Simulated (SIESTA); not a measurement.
## CrN under changes of volume

One of the cells (10.646 Å³/atom); the others are scaled copies at fixed shape and fractional positions:

```
Cr N
1.0
     0.00000    2.19986    2.19986
     2.19986    0.00000    2.19986
     2.19986    2.19986    0.00000
Cr N
1 1
Direct
  0.75000 0.75000 0.75000
  0.00000 0.00000 0.00000
```

The cell comes from a database or a generator and needn't be the stable form of this composition.

```yaml
Program: SIESTA 5.4.2
Functional: PBEsol
Potentials_or_basis: PseudoDojo 0.4 standard (PBEsol files)
Basis: DZP (energy shift 0.003 Ry; two zetas on semicore shells)
Grid_cutoff: 800 Ry
Energy_shift: 0.003 Ry
k_mesh: 8 × 8 × 8
Occupations: fermi-dirac, width 0.05 eV
Spin: collinear spin, ferromagnetic start
Starting_moments: "[3.0, 0.0] μB"
```

```csv
volume (Å³/atom),energy over the lowest point (meV/atom),pressure (GPa),moment (μB per cell)
10.007,?,?,?
10.220,0.00,-0.3,1.73
10.433,3.43,-4.1,1.83
10.646,10.67,-7.8,1.93
10.859,23.15,-11.6,1.97
11.072,40.86,-15.1,2.00
11.285,63.19,-18.3,2.03
```

What does the run at 10.007 Å³/atom give?

Energy over the lowest point 2.55 meV/atom; pressure 4.7 GPa; moment 1.66 μB per cell.

Worked out: A Birch-Murnaghan fit of order 3 (a polynomial in V^(-2/3)) to the other rows has its minimum at 10.16 Å³/atom, just outside them, with B0 = V·E''(V) = 138 GPa (rough, since the energies scatter). It gives 0.89 meV/atom at 10.007 Å³/atom, against the run's 2.55, and -dE/dV = 2.0 GPa, against 4.7. A parabola through the other rows of the moment, of slope 0.645 μB per Å³/atom there, extrapolates to 1.61 μB, against the run's 1.66.

Energies are extrapolated to zero smearing.

Caveats: the basis of atomic orbitals isn't converged, which shifts pressures, moduli and gaps; a cell with one magnetic atom can't hold antiferromagnetic order, which such compounds often take.

Time and hardware: 7 timed runs behind this (PBEsol single point; inputs of 2 atoms) took 2.3 to 2.8 min of wall time each (median 2.5 min), on one thread of Arm Neoverse V1. Launch command of the longest: `siesta < CrN.fdf > CrN.out 2>&1`. The hosts were shared, so the times are rough.
